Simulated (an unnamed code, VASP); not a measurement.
## One calculation of HgTe, two programs

File INCAR:

```
SYSTEM = HgTe
PREC = Accurate
ENCUT = 520
EDIFF = 1E-7
ISMEAR = 0
SIGMA = 0.1
LREAL = .FALSE.
LASPH = .TRUE.
NELM = 100
ALGO = Fast
ISIF = 2
LWAVE = .FALSE.
LCHARG = .TRUE.
GGA = PE
IVDW = 12
LELF = .TRUE.
LVHAR = .TRUE.
NBANDS = 36
```

File KPOINTS:

```
regular mesh
0
G
  6 6 2
  0 0 0
```

The input POSCAR:

```
HgTe
1.0
    4.6554375016      0.0000000000      0.0000000000
   -2.3277187508      4.0317271421      0.0000000000
    0.0000000000      0.0000000000     10.4231886400
Hg Te
3 3
Direct
    0.3161415300      0.3161415300      0.0000000000
    0.0000000000      0.6838584700      0.6666666700
    0.6838584700      0.0000000000      0.3333333300
    0.4855709500      0.4855709500      0.5000000000
    0.0000000000      0.5144290500      0.1666666700
    0.5144290500      0.0000000000      0.8333333300
```

Input for the unnamed code:

```yaml
crystal:
  lattice:
    - [4.6554375016, 0.0, 0.0]
    - [-2.3277187508, 4.0317271421, 0.0]
    - [0.0, 0.0, 10.42318864]
  atoms:
    - { symbol: Hg, position: [0.31614153, 0.31614153, 0.0] }
    - { symbol: Hg, position: [0.0, 0.68385847, 0.66666667] }
    - { symbol: Hg, position: [0.68385847, 0.0, 0.33333333] }
    - { symbol: Te, position: [0.48557095, 0.48557095, 0.5] }
    - { symbol: Te, position: [0.0, 0.51442905, 0.16666667] }
    - { symbol: Te, position: [0.51442905, 0.0, 0.83333333] }
basis:
  ecutwfc: 420
kpoints:
  mp_grid: { grid: [6, 6, 2] }
hamiltonian:
  xc: pbe
  dispersion: d3bj
scf:
  occupations: { method: gaussian, width: 0.1 }
output:
  forces: true
  stress: true
  eigenvalues: true
```

Measurements of this composition are mostly on another form, of space group No. 216.

Alike in both runs: task single point; functional PBE; dispersion D3(BJ); k mesh 6 × 6 × 2; occupations gaussian, width 0.1 eV; no spin polarisation.

|  | VASP | unnamed code |
| --- | --- | --- |
| version | VASP 6.6.1 | unnamed code |
| potentials or method | VASP PAW PBE potentials, release 64 (Hg, Te) | scalar-relativistic, plane waves, PAW |
| plane-wave cutoff (eV) | 520 | 420 |
| valence electrons in the cell | 54 | 108 |

VASP gave:

| Property | Result |
| --- | --- |
| gap on the k mesh at the Fermi level (eV) | 0.63 |
| least direct gap on the mesh (eV) | 0.81 |
| pressure (GPa) | -0.8 |
| rms of the force components (eV/Å) | 0.073 |

Problem. Estimate the unnamed code's values.

Solution. gap on the k mesh at the Fermi level (eV): 0.64; least direct gap on the mesh (eV): 0.82; pressure (GPa): -0.9; rms of the force components (eV/Å): 0.059.

Atom by atom the forces differ by 0.014 eV/Å (rms over components). The functional is the same, so the differences come from potentials, cutoffs and numerics. The two sets of potentials don't hold the same shells in valence.

Caveats: spin-orbit coupling is left out, which moves the levels of the heavy elements. Expect the measured gap to be larger: semilocal functionals such as PBE lack the derivative discontinuity. A k mesh can miss the band edges.

Run times:

|  | unnamed code | VASP |
| --- | --- | --- |
| wall time | 4.4 s | not given |
| run on | 4 threads | 1 core |
| processor | AMD EPYC 7R43 (Zen 3) | Intel Xeon Platinum 8259CL (Skylake/Cascade Lake) |
| launch command | `dft run input.yaml --threads 4 --pin off --max-ram 5120MiB --backend cpu --events-out ev --progress --plain --runs-dir out` | `mpirun -np 1 vasp_std > vasp.out` |

Each run was timed once on a host shared with other jobs, which can slow it. A time includes anything else that the run computed. The unnamed code was a development build. These times show the scale of the cost.
